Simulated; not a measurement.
# Structure search for ZrSeS

Level of theory: DFT PBE, scalar-relativistic, plane waves, PAW. All cells share a 420 eV cutoff and Γ-centred k meshes spaced at most about 0.3 Å⁻¹ (about 0.25 or finer for metals, 2π included). No spin polarisation.

The zero of energy is the elements' standard structures at the same level; no fitted shifts are applied.

These are static total energies at zero pressure. The comparison covers the computed candidates alone. Weakly bound directions are ill-defined at this level, which has no dispersion term (P3m1, Immm), and this can change margins and order among such cells. Kohn–Sham gaps at this level usually fall short of measured ones. The zero gap of P4/mmm, Immm, P-6m2 may come from the functional, which often closes small gaps. The reference forms of S and Se are held partly by dispersion forces, which this level lacks.

Invented guesses and database cells were relaxed alike, and ends that match in structure were merged. ΔE counts from the first row. Coordination counts S or Se atoms around Zr (for each partner element, those within 1.25 times its shortest distance or 1.15 times the sum of covalent radii, where it is the nearest in units of that sum or under 1.3; a plus sign parts groups by distance over the sum of covalent radii). The ends were matched against large subsets of the Crystallography Open Database and the Materials Project, so a missing match doesn't prove that a structure is unreported.

```csv
#,reached from,type and space group,atoms,Å³/atom,coordination,ΔE (meV/atom),gap on mesh (eV),in databases,checks
1,a Materials Project cell,P3m1 (No. 156),3,27.5,Zr 6,0,0.66,Materials Project,no imaginary mode on a 2×2×1 q mesh
2,random cell,P4/mmm (No. 123),3,24.6,Zr 6,382,0.00,no match,-
3,random cell,Immm (No. 71),3,29.4,Zr 4,926,0.00,no match,-
4,random cell,P-6m2 (No. 187),3,23.8,Zr 6,1073,0.00,no match,-
5,random cell,P6/mmm (No. 191),6,23.8,Zr 6,1084,0.00,no match,-
6,random cell,Pmmm (No. 47),3,26.3,Zr 2+4,1575,0.00,no match,-
```

The lowest: Space group P3m1 (No. 156), trigonal, a = 3.741 Å, c = 6.806 Å. Around Zr lie 3 S at 2.57 Å and 3 Se at 2.71 Å; Se is surrounded by 3 Zr at 2.71 Å; S is surrounded by 3 Zr at 2.57 Å. Its energy over the elements is −1.465 eV/atom. It lies below the elements, which doesn't yet make it stable against other compounds or structures. Materials Project cells can be hypothetical, and an observed structure of this formula, if there is one, may be missing.

```
Zr Se S
1.0
     3.74104    0.00000    0.00000
    -1.87052    3.23983    0.00000
     0.00000    0.00000    6.80647
Zr Se S
1 1 1
Direct
  0.00000 0.00000 0.01231
  0.66667 0.33333 0.77144
  0.33333 0.66667 0.21625
```

The second: Space group P4/mmm (No. 123), tetragonal, a = 3.888 Å, c = 4.888 Å. Zr has 2 S at 2.44 Å and 4 Se at 2.75 Å; around Se lie 4 Zr at 2.75 Å; S has 2 Zr at 2.44 Å. Counting S or Se atoms around Zr, the first and the second both have Zr 6. Shaken at random and relaxed again, row 1 came back. Cells without such a test can be saddle points. Some candidate types were left out of the draw beforehand, so a known form may be missing.
